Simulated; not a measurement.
A plane-wave DFT run (scalar-relativistic PAW potentials unless the input names others): input and command.

```yaml
crystal:
  lattice:
    - [4.781620989, -2.7606701652, 0.0]
    - [1.593873663, -0.9202233884, -7.4744493696]
    - [6.375494652, 5.5213403304, 0.0]
  atoms:
    - { symbol: W, position: [-0.0027548056, 0.9861999805, 1.0040935754] }
    - { symbol: W, position: [0.3972066963, 0.990697012, 0.2031158592] }
    - { symbol: W, position: [0.7998140947, 0.9922543015, 0.4045067707] }
    - { symbol: W, position: [0.2006975364, 0.998459431, 0.5993369669] }
    - { symbol: W, position: [0.5972614978, 0.9857819221, 0.8040908174] }
    - { symbol: S, position: [0.4004749707, 0.7774226842, 1.0056324057], spin: 0.143 }
    - { symbol: S, position: [0.7990602099, 0.7805762093, 0.2071549949], spin: 0.143 }
    - { symbol: S, position: [0.2011096823, 0.7821682726, 0.4056786871] }
    - { symbol: S, position: [0.5976628229, 0.7811918618, 0.6016505326] }
    - { symbol: S, position: [-0.0112412307, 0.761818316, 0.8165771635], spin: 0.143 }
    - { symbol: S, position: [0.261600093, 0.1983887562, 1.0015240352], spin: 0.143 }
    - { symbol: S, position: [0.6632624611, 0.199867854, 0.2019234821], spin: 0.143 }
    - { symbol: S, position: [0.0627386338, 0.2051269453, 0.4003100185] }
    - { symbol: S, position: [0.4649581473, 0.2031248984, 0.6039279795] }
    - { symbol: S, position: [0.8607796326, 0.1963494382, 0.8043417484], spin: 0.143 }
    - { symbol: H, position: [0.8821195574, 0.630072117, 0.929884963], spin: 0.143 }
  host:
    lattice:
      - [1.593873663, 0.9202233884, 7.4744493696]
      - [-1.593873663, 0.9202233884, 7.4744493696]
      - [0.0, -1.8404467768, 7.4744493696]
    atoms:
      - { symbol: W, position: [0.0006774491, 0.0006774491, 0.0006774491] }
      - { symbol: S, position: [0.4040742703, 0.4040742703, 0.4040742703] }
      - { symbol: S, position: [0.2639482806, 0.2639482806, 0.2639482806] }
basis:
  ecutwfc: 420
  xc_grid: 2
kpoints:
  mp_grid: { grid: [0, 2, 3], shift: [0.0, 0.5, 0.0] }
hamiltonian:
  xc: pbe
scf:
  occupations: { method: gaussian, width: 0.01 }
  max_iter: 100
output:
  forces: true
  eigenvalues: true
magnetization:
  spin_polarized: true
```

```bash
dft run input.yaml --threads 4 --pin off --max-ram 10240MiB --backend cpu --events-out ev --progress --plain --runs-dir out
```

Q: What will the program do with this input?

A: The program refuses it, because of a mesh with a zero (kpoints.mp_grid.grid: [3, 2, 3] → [0, 2, 3]). With the sound run's settings it is accepted.

Abridged log:
```
Error: invalid value for `kpoints.mp_grid.grid`: each dimension must be in 1..=255
```